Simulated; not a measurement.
Input and command of a plane-wave DFT calculation:

```yaml
crystal:
  lattice:
    - [3.8338143123, 0.0, 0.0]
    - [0.0, 3.8338143123, 0.0]
    - [0.0, 0.0, 3.8338143123]
  atoms:
    - { symbol: Tl, position: [0.0, 0.0, 0.0] }
    - { symbol: I, position: [0.5, 0.5, 0.5] }
basis:
  ecutwfc: 500
kpoints:
  mp_grid: { grid: [8, 8, 8] }
hamiltonian:
  xc: r2scan
scf:
  occupations: { method: gaussian, width: 0.02 }
output:
  forces: true
  stress: true
  eigenvalues: true
relax:
  adjacent_minimum: "off"
  f_tol: 0.008
  max_steps: 50
  cell: { stress_tol: 0.08, p_target: 15.0 }
```

```bash
dft run input.yaml --threads 1 --pin off --max-ram 2560MiB --backend cpu --events-out ev --progress --plain --runs-dir out
```

Processor: Arm Neoverse V1, 1 thread, on a host shared with other jobs.

Problem. Estimate time, memory and problem size.

Solution. About 24 s on 1 thread of Arm Neoverse V1, with other jobs on the host, peak memory 0.47 GiB. It solves 19 bands at 35 k points (the mesh reduced by symmetry) with about 1365 plane waves (on the last cell), in 22 SCF iterations over 4 ionic steps.
